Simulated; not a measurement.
Relax this structure to zero stress and force, keeping its symmetry:

```
CELL_PARAMETERS angstrom
4.25020 0.00000 0.00000
-2.12510 3.68078 0.00000
0.00000 0.00000 5.02070
ATOMIC_POSITIONS crystal
Sr 0.33333 0.66667 0.00000
Ga 0.00000 0.00000 0.55670
Ge 0.66667 0.33333 0.43520
H 0.00000 0.00000 0.90670
```

Theory: DFT PBE, scalar-relativistic, plane waves, PAW.

Plane waves to 420 eV, a k mesh through Γ of 9×9×8 on the computed 4-atom cell and Gaussian smearing (0.02 eV); no spin polarisation.

Problem. What does it relax to?

Solution. The volume goes up by 0.01 Å³/atom to 19.64 Å³/atom, and the energy changes by under 0.1 meV/atom. Final structure:
```cif
data_structure
_symmetry_space_group_name_H-M 'P3m1'
_symmetry_Int_Tables_number 156
_cell_length_a 4.2536
_cell_length_b 4.2536
_cell_length_c 5.0141
_cell_angle_alpha 90.000
_cell_angle_beta 90.000
_cell_angle_gamma 120.000
_cell_volume 78.57
loop_
_atom_site_label
_atom_site_type_symbol
_atom_site_symmetry_multiplicity
_atom_site_Wyckoff_symbol
_atom_site_fract_x
_atom_site_fract_y
_atom_site_fract_z
_atom_site_occupancy
Sr1 Sr 1 b 0.33333 0.66667 0.99857 1
Ga1 Ga 1 a 0.00000 0.00000 0.55664 1
Ge1 Ge 1 c 0.66667 0.33333 0.43534 1
H1 H 1 a 0.00000 0.00000 0.90804 1
```

Cost: 1 run of about 1.1 core-minutes, on Intel Xeon Platinum 8488C (Sapphire Rapids) (shared hosts).